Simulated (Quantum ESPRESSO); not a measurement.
# MnNi3 (Pm-3m) in Quantum ESPRESSO: notebook

One crystal, MnNi3, is run at these levels: PBEsol; tasks: single point, equation of state.

All numbers are computed with Quantum ESPRESSO 7.5; they aren't measurements. Logs are shortened: lines on timing, memory, paths and dates and some standing lists are left out, and cuts for length are marked.

### Step 1. The structure

Symmetry: Pm-3m, No. 221, cubic system. Conventional cell: a = 3.593 Å, b = 3.593 Å, c = 3.593 Å, α = 90.00°, β = 90.00°, γ = 90.00°. Ni (site symmetry 4/mmm) is surrounded by 8 Ni at 2.54 Å and 4 Mn at 2.54 Å. Mn (site symmetry m-3m) is surrounded by 12 Ni at 2.54 Å.

### Step 2. Single point, PBEsol, collinear spin, ferromagnetic start, 10.90 Å³/atom

Input file pw.in:

```
&CONTROL
  calculation = 'scf'
  prefix = 'pwscf'
  outdir = './tmp'
  pseudo_dir = './pseudo'
  tstress = .true.
  disk_io = 'nowf'
/
&SYSTEM
  ibrav = 0
  nat = 4
  ntyp = 2
  ecutwfc = 45
  ecutrho = 360
  nbnd = 49
  occupations = 'smearing'
  smearing = 'fd'
  degauss = 0.00367493
  nspin = 2
  starting_magnetization(1) = 0.0556
  starting_magnetization(2) = 0.2667
/
&ELECTRONS
  conv_thr = 8d-10
  electron_maxstep = 120
  mixing_beta = 0.3
/
ATOMIC_SPECIES
Ni    58.6934 ni_pbesol_v1.4.uspp.F.UPF
Mn    54.9380 mn_pbesol_v1.5.uspp.F.UPF
CELL_PARAMETERS angstrom
   3.5196528886    0.0000000000    0.0000000000
   0.0000000000    3.5196528886    0.0000000000
   0.0000000000    0.0000000000    3.5196528886
ATOMIC_POSITIONS crystal
Ni     0.5000000000    0.5000000000    0.0000000000
Ni     0.5000000000    0.0000000000    0.5000000000
Ni     0.0000000000    0.5000000000    0.5000000000
Mn     0.0000000000    0.0000000000    0.0000000000
K_POINTS automatic
7 7 7 0 0 0
```

Potentials or basis: GBRV 1.5 PBEsol.

Launch:

```sh
$ OMP_NUM_THREADS=1 mpirun -n 2 pw.x -nk 2 -in pw.in > pw.out
```

pw.out:

```text
This program is part of the open-source Quantum ESPRESSO suite
     for quantum simulation of materials; please cite
[... 13 lines left out ...]
     --------------------
     sticks:   dense  smooth     PW     G-vecs:    dense   smooth      PW
     Sum        1265     633    193                33881    11981    2007

     Using Slab Decomposition

     bravais-lattice index     =            0
     lattice parameter (alat)  =       6.6512  a.u.
     unit-cell volume          =     294.2362 (a.u.)^3
     number of atoms/cell      =            4
     number of atomic types    =            2
     number of electrons       =        69.00
     number of Kohn-Sham states=           49
     kinetic-energy cutoff     =      45.0000  Ry
     charge density cutoff     =     360.0000  Ry
     scf convergence threshold =      8.0E-10
     mixing beta               =       0.3000
     number of iterations used =            8  plain     mixing
     Exchange-correlation= SLA  PW   PSX  PSC
                           (   1   4  10   8   0   0   0)

     celldm(1)=   6.651180  celldm(2)=   0.000000  celldm(3)=   0.000000
     celldm(4)=   0.000000  celldm(5)=   0.000000  celldm(6)=   0.000000

     crystal axes: (cart. coord. in units of alat)
               a(1) = (   1.000000   0.000000   0.000000 )
               a(2) = (   0.000000   1.000000   0.000000 )
               a(3) = (   0.000000   0.000000   1.000000 )

     reciprocal axes: (cart. coord. in units 2 pi/alat)
               b(1) = (  1.000000  0.000000  0.000000 )
               b(2) = (  0.000000  1.000000  0.000000 )
               b(3) = (  0.000000  0.000000  1.000000 )

     PseudoPot. # 1 for Ni read from file:
     ni_pbesol_v1.4.uspp.F.UPF
     Pseudo is Ultrasoft + core correction, Zval = 18.0
     Generated by new atomic code, or converted to UPF format
     Using radial grid of  865 points,  6 beta functions with:
                l(1) =   0
                l(2) =   0
                l(3) =   1
                l(4) =   1
                l(5) =   2
                l(6) =   2
     Q(r) pseudized with 10 coefficients,  rinner =    0.980   0.980   0.980
                                                       0.980   0.980

     PseudoPot. # 2 for Mn read from file:
     mn_pbesol_v1.5.uspp.F.UPF
     Pseudo is Ultrasoft + core correction, Zval = 15.0
     Generated by new atomic code, or converted to UPF format
     Using radial grid of  859 points,  6 beta functions with:
                l(1) =   0
                l(2) =   0
                l(3) =   1
                l(4) =   1
                l(5) =   2
                l(6) =   2
     Q(r) pseudized with  8 coefficients,  rinner =    0.950   0.950   0.950
                                                       0.950   0.950

     atomic species   valence    mass     pseudopotential
     Ni               18.00    58.69340     Ni( 1.00)
     Mn               15.00    54.93800     Mn( 1.00)

     Starting magnetic structure
     atomic species   magnetization
     Ni              0.056
     Mn              0.267

     48 Sym. Ops., with inversion, found

   Cartesian axes

     site n.     atom                  positions (alat units)
         1        Ni     tau(   1) = (   0.5000000   0.5000000   0.0000000  )
         2        Ni     tau(   2) = (   0.5000000   0.0000000   0.5000000  )
         3        Ni     tau(   3) = (   0.0000000   0.5000000   0.5000000  )
         4        Mn     tau(   4) = (   0.0000000   0.0000000   0.0000000  )

     number of k points=    20  Fermi-Dirac smearing, width (Ry)=  0.0037
                       cart. coord. in units 2pi/alat
        k(    1) = (   0.0000000   0.0000000   0.0000000), wk =   0.0029155
        k(    2) = (   0.0000000   0.0000000   0.1428571), wk =   0.0174927
        k(    3) = (   0.0000000   0.0000000   0.2857143), wk =   0.0174927
        k(    4) = (   0.0000000   0.0000000   0.4285714), wk =   0.0174927
        k(    5) = (   0.0000000   0.1428571   0.1428571), wk =   0.0349854
        k(    6) = (   0.0000000   0.1428571   0.2857143), wk =   0.0699708
[... 12 lines left out ...]
        k(   19) = (   0.2857143   0.4285714   0.4285714), wk =   0.0699708
        k(   20) = (   0.4285714   0.4285714   0.4285714), wk =   0.0233236

     Dense  grid:    33881 G-vectors     FFT dimensions: (  45,  45,  45)

     Smooth grid:    11981 G-vectors     FFT dimensions: (  30,  30,  30)

     Check: negative core charge=   -0.000014
     Generating pointlists ...
     new r_m :   0.2917 (alat units)  1.9400 (a.u.) for type    1
     new r_m :   0.2917 (alat units)  1.9400 (a.u.) for type    2

     Initial potential from superposition of free atoms

     starting charge      62.4999, renormalised to      69.0000
     Starting wfcs are   52 randomized atomic wfcs

     Self-consistent Calculation

     iteration #  1     ecut=    45.00 Ry     beta= 0.30
     Davidson diagonalization with overlap
     ethr =  1.00E-02,  avg # of iterations =  4.5

     total energy              =   -1218.23070144 Ry
     estimated scf accuracy    <      92.48491173 Ry

     total magnetization       =     2.26 Bohr mag/cell
     absolute magnetization    =     2.27 Bohr mag/cell

     iteration #  2     ecut=    45.00 Ry     beta= 0.30
     Davidson diagonalization with overlap
     ethr =  1.00E-02,  avg # of iterations =  3.0

     total energy              =   -1236.61062969 Ry
     estimated scf accuracy    <      40.72141912 Ry

     total magnetization       =     0.35 Bohr mag/cell
     absolute magnetization    =     0.39 Bohr mag/cell
[... 151 lines left out ...]
     iteration # 18     ecut=    45.00 Ry     beta= 0.30
     Davidson diagonalization with overlap
     ethr =  1.35E-10,  avg # of iterations =  1.7

     total energy              =   -1240.37003722 Ry
     estimated scf accuracy    <          5.6E-09 Ry

     total magnetization       =     4.67 Bohr mag/cell
     absolute magnetization    =     5.06 Bohr mag/cell

     iteration # 19     ecut=    45.00 Ry     beta= 0.30
     Davidson diagonalization with overlap
     ethr =  8.09E-12,  avg # of iterations =  2.0

     Magnetic moment per site  (integrated on atomic sphere of radius R)
     atom   1 (R=0.292)  charge= 16.7551  magn=  0.5548
     atom   2 (R=0.292)  charge= 16.7551  magn=  0.5548
     atom   3 (R=0.292)  charge= 16.7551  magn=  0.5548
     atom   4 (R=0.292)  charge= 13.3015  magn=  3.0249

     End of self-consistent calculation

 ------ SPIN UP ------------

          k = 0.0000 0.0000 0.0000 (  1503 PWs)   bands (ev):

   -85.1296 -85.0959 -85.0959 -62.0819 -45.7132 -45.7132 -45.7132 -45.6355
   -45.6355 -45.6355 -45.5603 -45.5603 -45.5603 -30.9414 -30.9414 -30.9414
     9.1041  13.1080  13.1080  13.6309  13.8731  13.8731  13.8731  15.8449
    15.8449  15.8449  17.0339  17.0339  17.5819  17.7916  17.7916  17.7916
    18.0040  18.0040  18.3852  18.3852  18.3852  20.6307  20.6307  20.6307
    27.6655  27.6655  28.1405  32.3880  32.3880  32.3880  33.4758  33.4758
    33.4758

          k = 0.0000 0.0000 0.1429 (  1478 PWs)   bands (ev):

   -85.1281 -85.0973 -85.0959 -62.0819 -45.7090 -45.7090 -45.7064 -45.6366
   -45.6366 -45.6357 -45.5675 -45.5633 -45.5633 -30.9434 -30.9415 -30.9415
     9.3746  13.1836  13.2516  13.7320  13.9621  13.9738  13.9738  15.7382
    15.9265  15.9265  16.9362  17.0706  17.3556  17.3556  17.4864  17.7918
    17.8716  17.9243  18.0296  18.0296  18.3838  19.4887  21.4854  21.4854
    27.7208  27.9748  29.4398  31.5812  31.5812  31.6364  32.7040  33.4556
    33.4556
[... 163 lines left out ...]
   -85.1095 -85.1064 -85.1051 -62.0812 -45.7225 -45.7074 -45.6960 -45.6938
   -45.6024 -45.6000 -45.5879 -45.5699 -45.5565 -30.9487 -30.9483 -30.9459
    13.0155  13.3923  13.4544  13.8099  15.3895  15.5100  15.6121  15.8149
    15.9459  15.9854  16.0570  16.0966  16.1250  16.1495  16.1867  16.2297
    17.4483  17.5962  17.8242  17.9167  18.1559  19.0648  19.4787  20.2264
    24.6215  25.5803  25.8526  27.2655  35.8901  36.8892  37.3825  38.6315
    38.9408

          k = 0.4286 0.4286 0.4286 (  1508 PWs)   bands (ev):

   -85.1081 -85.1064 -85.1064 -62.0810 -45.7355 -45.7081 -45.7080 -45.7080
   -45.5885 -45.5885 -45.5873 -45.5571 -45.5571 -30.9480 -30.9476 -30.9476
    13.0500  13.2028  13.2028  13.6074  15.6529  15.6529  15.7825  15.8129
    15.8212  15.8212  15.9434  15.9434  16.8265  16.8265  16.9220  17.1889
    17.6096  17.7659  17.7659  18.0276  18.0276  18.8892  18.8892  19.0213
    24.3913  24.3913  24.7731  25.6477  38.6960  38.6960  38.9900  39.7428
    40.5899

 ------ SPIN DOWN ----------

          k = 0.0000 0.0000 0.0000 (  1503 PWs)   bands (ev):

   -84.3279 -84.2931 -84.2931 -58.5674 -44.9453 -44.9453 -44.9453 -44.8760
   -44.8760 -44.8760 -44.7727 -44.7727 -44.7727 -27.5177 -27.5177 -27.5177
     9.2503  13.9803  13.9921  13.9921  14.6967  14.6967  14.6967  16.7276
    16.7276  16.7276  17.7820  17.7820  18.3324  18.6096  18.6096  18.6096
    20.1336  20.1336  20.6825  20.6825  20.6825  20.7901  20.7901  20.7901
    28.5700  28.5700  28.7540  32.4251  32.4251  32.4251  33.9635  33.9635
    33.9635

          k = 0.0000 0.0000 0.1429 (  1478 PWs)   bands (ev):

   -84.3264 -84.2946 -84.2931 -58.5674 -44.9411 -44.9411 -44.9389 -44.8771
   -44.8771 -44.8763 -44.7796 -44.7756 -44.7756 -27.5202 -27.5178 -27.5178
     9.5214  13.9804  14.1205  14.1574  14.7861  14.7909  14.7909  16.6255
    16.7802  16.7802  17.6758  17.7975  18.1444  18.1444  18.2322  18.6099
    19.3777  19.9457  19.9457  20.0447  20.4761  20.6704  22.0631  22.0631
    28.5932  28.6683  30.0767  31.7513  31.8337  31.8337  33.2227  33.8310
    33.8310
[... 163 lines left out ...]
   -84.3072 -84.3040 -84.3026 -58.5665 -44.9516 -44.9431 -44.9389 -44.9226
   -44.8403 -44.8389 -44.8266 -44.7727 -44.7576 -27.5270 -27.5265 -27.5234
    13.5056  14.0297  14.1442  14.3503  16.0625  16.1465  16.2675  16.5073
    16.6059  16.6059  16.6513  16.8218  16.9427  17.1135  17.2319  17.4405
    18.2562  19.2889  19.2989  19.6947  19.7122  20.4863  21.1140  21.4727
    25.5389  26.4104  26.6284  28.0622  36.1463  37.0838  37.6668  38.9121
    39.1336

          k = 0.4286 0.4286 0.4286 (  1508 PWs)   bands (ev):

   -84.3057 -84.3040 -84.3040 -58.5662 -44.9533 -44.9513 -44.9513 -44.9417
   -44.8270 -44.8270 -44.8260 -44.7580 -44.7580 -27.5262 -27.5257 -27.5257
    13.6765  13.9141  13.9141  14.1066  16.3350  16.3350  16.4717  16.4802
    16.7310  16.7310  16.9578  16.9578  17.2201  17.4698  17.4698  17.8518
    18.3955  18.9022  18.9022  19.7821  19.7821  20.3277  20.6864  20.6864
    25.4018  25.4018  25.7160  26.5845  38.8187  38.8187  39.0485  39.7439
    40.7673

     the Fermi energy is    18.1770 ev

!    total energy              =   -1240.37003722 Ry
     estimated scf accuracy    <          7.0E-10 Ry
     smearing contrib. (-TS)   =      -0.00232501 Ry
     internal energy E=F+TS    =   -1240.36771221 Ry

     The total energy is F=E-TS. E is the sum of the following terms:
     one-electron contribution =    -659.04489774 Ry
     hartree contribution      =     373.45527288 Ry
     xc contribution           =    -132.01403489 Ry
     ewald contribution        =    -822.76405247 Ry

     total magnetization       =     4.67 Bohr mag/cell
     absolute magnetization    =     5.06 Bohr mag/cell

     convergence has been achieved in  19 iterations

     Computing stress (Cartesian axis) and pressure

          total   stress  (Ry/bohr**3)                   (kbar)     P=      -27.25
  -0.00018526   0.00000000   0.00000000          -27.25        0.00        0.00
   0.00000000  -0.00018526   0.00000000            0.00      -27.25        0.00
   0.00000000   0.00000000  -0.00018526            0.00        0.00      -27.25

=------------------------------------------------------------------------------=
   JOB DONE.
=------------------------------------------------------------------------------=
```

Run time: 48 s. Hardware: 2 MPI ranks of Intel Xeon Platinum 8259CL at 2.50GHz (Skylake/Cascade Lake), shared host; peak memory 0.28 GiB.

What came out:

* Free energy: -16876.0941 eV
* Pressure: -2.7 GPa
* Band gap on the k mesh: none (metal or under the smearing width)
* Net moment: 4.67 μB per cell
* Absolute moment: 5.06 μB per cell
* Site moments: Ni +0.55; Mn +3.02 μB
* Valence electrons inside the program's atomic spheres: Ni 16.76; Mn 13.30

### Step 3. Single point, PBEsol, collinear spin, ferromagnetic start, 11.13 Å³/atom

pw.in, as its differences from that of step 2:

```diff
@@ -31,5 +31,5 @@
 CELL_PARAMETERS angstrom
-   3.5196528886    0.0000000000    0.0000000000
-   0.0000000000    3.5196528886    0.0000000000
-   0.0000000000    0.0000000000    3.5196528886
+   3.5444399932    0.0000000000    0.0000000000
+   0.0000000000    3.5444399932    0.0000000000
+   0.0000000000    0.0000000000    3.5444399932
 ATOMIC_POSITIONS crystal
```

Potentials or basis: GBRV 1.5 PBEsol.

Launch:

```sh
$ OMP_NUM_THREADS=1 mpirun -n 2 pw.x -nk 2 -in pw.in > pw.out
```

Run time: 62 s. Hardware: 2 MPI ranks of Intel Xeon Platinum 8259CL at 2.50GHz (Skylake/Cascade Lake), shared host; peak memory 0.3 GiB.

The run converged. Its results:

* Free energy: -16876.0689 eV
* Pressure: -6.6 GPa
* Band gap on the k mesh: none (metal or under the smearing width)
* Net moment: 4.75 μB per cell
* Absolute moment: 5.16 μB per cell
* Site moments: Ni +0.57; Mn +3.09 μB
* Valence electrons inside the program's atomic spheres: Ni 16.77; Mn 13.32

### Step 4. Single point, PBEsol, collinear spin, ferromagnetic start, 11.36 Å³/atom

pw.in, as its differences from that of step 3:

```diff
@@ -31,5 +31,5 @@
 CELL_PARAMETERS angstrom
-   3.5444399932    0.0000000000    0.0000000000
-   0.0000000000    3.5444399932    0.0000000000
-   0.0000000000    0.0000000000    3.5444399932
+   3.5688851794    0.0000000000    0.0000000000
+   0.0000000000    3.5688851794    0.0000000000
+   0.0000000000    0.0000000000    3.5688851794
 ATOMIC_POSITIONS crystal
```

Launch:

```sh
$ OMP_NUM_THREADS=1 mpirun -n 2 pw.x -nk 2 -in pw.in > pw.out
```

Wall time 52 s (2 MPI ranks of Intel Xeon Platinum 8259CL at 2.50GHz (Skylake/Cascade Lake), shared host); peak memory 0.3 GiB.

The run converged. Its results:

```yaml
Free_energy: -16876.0226 eV
Pressure: -10.0 GPa
Band_gap_on_the_k_mesh: none (metal or under the smearing width)
Net_moment: 4.83 μB per cell
Absolute_moment: 5.26 μB per cell
Site_moments: Ni +0.57; Mn +3.14 μB
Valence_electrons_inside_the_program's_atomic_spheres: Ni 16.79; Mn 13.33
```

### Step 5. Single point, PBEsol, collinear spin, ferromagnetic start, 11.60 Å³/atom

pw.in, as its differences from that of step 4:

```diff
@@ -31,5 +31,5 @@
 CELL_PARAMETERS angstrom
-   3.5688851794    0.0000000000    0.0000000000
-   0.0000000000    3.5688851794    0.0000000000
-   0.0000000000    0.0000000000    3.5688851794
+   3.5930000000    0.0000000000    0.0000000000
+   0.0000000000    3.5930000000    0.0000000000
+   0.0000000000    0.0000000000    3.5930000000
 ATOMIC_POSITIONS crystal
```

Launch:

```sh
$ OMP_NUM_THREADS=1 mpirun -n 2 pw.x -nk 2 -in pw.in > pw.out
```

It took 52 s on 2 MPI ranks of Intel Xeon Platinum 8259CL at 2.50GHz (Skylake/Cascade Lake), shared host; peak memory 0.3 GiB.

The run converged. Its results:

* Free energy: -16875.9578 eV
* Pressure: -13.0 GPa
* Band gap on the k mesh: none (metal or under the smearing width)
* Net moment: 4.90 μB per cell
* Absolute moment: 5.34 μB per cell
* Site moments: Ni +0.58; Mn +3.20 μB
* Valence electrons inside the program's atomic spheres: Ni 16.80; Mn 13.35

### Step 6. Single point, PBEsol, collinear spin, ferromagnetic start, 11.83 Å³/atom

pw.in, as its differences from that of step 5:

```diff
@@ -31,5 +31,5 @@
 CELL_PARAMETERS angstrom
-   3.5930000000    0.0000000000    0.0000000000
-   0.0000000000    3.5930000000    0.0000000000
-   0.0000000000    0.0000000000    3.5930000000
+   3.6167953954    0.0000000000    0.0000000000
+   0.0000000000    3.6167953954    0.0000000000
+   0.0000000000    0.0000000000    3.6167953954
 ATOMIC_POSITIONS crystal
```

Potentials or basis: GBRV 1.5 PBEsol.

Launch:

```sh
$ OMP_NUM_THREADS=1 mpirun -n 2 pw.x -nk 2 -in pw.in > pw.out
```

Wall time 57 s (2 MPI ranks of Intel Xeon Platinum 8259CL at 2.50GHz (Skylake/Cascade Lake), shared host); peak memory 0.3 GiB.

Results (log left out):

```yaml
Free_energy: -16875.8765 eV
Pressure: -15.6 GPa
Band_gap_on_the_k_mesh: none (metal or under the smearing width)
Net_moment: 4.96 μB per cell
Absolute_moment: 5.42 μB per cell
Site_moments: Ni +0.58; Mn +3.25 μB
Valence_electrons_inside_the_program's_atomic_spheres: Ni 16.82; Mn 13.36
```

### Step 7. Single point, PBEsol, collinear spin, ferromagnetic start, 12.06 Å³/atom

pw.in, as its differences from that of step 6:

```diff
@@ -31,5 +31,5 @@
 CELL_PARAMETERS angstrom
-   3.6167953954    0.0000000000    0.0000000000
-   0.0000000000    3.6167953954    0.0000000000
-   0.0000000000    0.0000000000    3.6167953954
+   3.6402817379    0.0000000000    0.0000000000
+   0.0000000000    3.6402817379    0.0000000000
+   0.0000000000    0.0000000000    3.6402817379
 ATOMIC_POSITIONS crystal
```

Launch:

```sh
$ OMP_NUM_THREADS=1 mpirun -n 2 pw.x -nk 2 -in pw.in > pw.out
```

Wall time 56 s (2 MPI ranks of Intel Xeon Platinum 8259CL at 2.50GHz (Skylake/Cascade Lake), shared host); peak memory 0.3 GiB.

It converged, with:

```
Free energy                                           : -16875.7808 eV
Pressure                                              : -18.0 GPa
Band gap on the k mesh                                : none (metal or under the smearing width)
Net moment                                            : 5.02 μB per cell
Absolute moment                                       : 5.49 μB per cell
Site moments                                          : Ni +0.59; Mn +3.30 μB
Valence electrons inside the program's atomic spheres : Ni 16.83; Mn 13.37
```

### Step 8. Single point, PBEsol, collinear spin, ferromagnetic start, 12.29 Å³/atom

pw.in, as its differences from that of step 7:

```diff
@@ -31,5 +31,5 @@
 CELL_PARAMETERS angstrom
-   3.6402817379    0.0000000000    0.0000000000
-   0.0000000000    3.6402817379    0.0000000000
-   0.0000000000    0.0000000000    3.6402817379
+   3.6634688710    0.0000000000    0.0000000000
+   0.0000000000    3.6634688710    0.0000000000
+   0.0000000000    0.0000000000    3.6634688710
 ATOMIC_POSITIONS crystal
```

Launch:

```sh
$ OMP_NUM_THREADS=1 mpirun -n 2 pw.x -nk 2 -in pw.in > pw.out
```

It took 61 s on 2 MPI ranks of Intel Xeon Platinum 8259CL at 2.50GHz (Skylake/Cascade Lake), shared host; peak memory 0.32 GiB.

Results (log left out):

- Free energy: -16875.6726 eV
- Pressure: -20.0 GPa
- Band gap on the k mesh: none (metal or under the smearing width)
- Net moment: 5.07 μB per cell
- Absolute moment: 5.55 μB per cell
- Site moments: Ni +0.59; Mn +3.35 μB
- Valence electrons inside the program's atomic spheres: Ni 16.85; Mn 13.38

### Step 9. Equation of state, PBEsol, collinear spin, ferromagnetic start

Potentials or basis: GBRV 1.5 PBEsol.

No new run: the results of the series are fitted here.

What came out:

```yaml
Equilibrium_volume: "10.77 Å³/atom (rough: see the caveat)"
Bulk_modulus: 206 GPa (rough)
```

Energy against volume, from the lowest point:
| volume (Å³/atom) | energy (meV/atom) |
| --- | --- |
| 10.900 | 0.00 |
| 11.132 | 6.30 |
| 11.364 | 17.86 |
| 11.596 | 34.07 |
| 11.828 | 54.40 |
| 12.060 | 78.31 |
| 12.292 | 105.36 |

Caveat: the minimum lies near or beyond the end of the volumes run.
